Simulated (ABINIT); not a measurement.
The system is Te2Pd (Merenskyite).

```xyz
3
Lattice="4.0365 0.0000 0.0000 -2.0183 3.4957 0.0000 0.0000 0.0000 5.1262" Properties=species:S:1:pos:R:3 pbc="T T T"
Te    2.0183    1.1652    3.8446
Te    0.0000    2.3305    1.2815
Pd    0.0000    0.0000    0.0000
```

Base run:

* Program: ABINIT 10.8.3 (patched build)
* Functional: WC
* Potentials or basis: JTH PAW PBE v2.0
* Cutoff: 707 eV
* k mesh: 8 × 8 × 5
* Occupations: fermi-dirac, width 0.05 eV
* Spin: no spin polarisation

Its results: band gap on the k mesh none (metal or under the smearing width); pressure 3.9 GPa; largest force 0.921 eV/Å.

The run is repeated on the same cell with these changes: functional from WC to BLYP. What comes out?

Band gap on the k mesh none (metal or under the smearing width); pressure 14.2 GPa; largest force 1.411 eV/Å.

BLYP binds less tightly than WC, so the same cell stands under more pressure.

Caveats: the PAW data sets were made with another functional, which shifts forces and pressure a little; the cell's inner coordinates are idealised or old, which leaves forces on the atoms.

Wall-clock times with 3 atoms in the input: WC single point, 97 s; BLYP single point, 1.8 min. They ran on one thread of Intel Xeon 6975P-C (Granite Rapids). Launch command: `abinit run.abi > log 2>&1`. This isn't a like-for-like benchmark. The hosts were shared with other jobs.
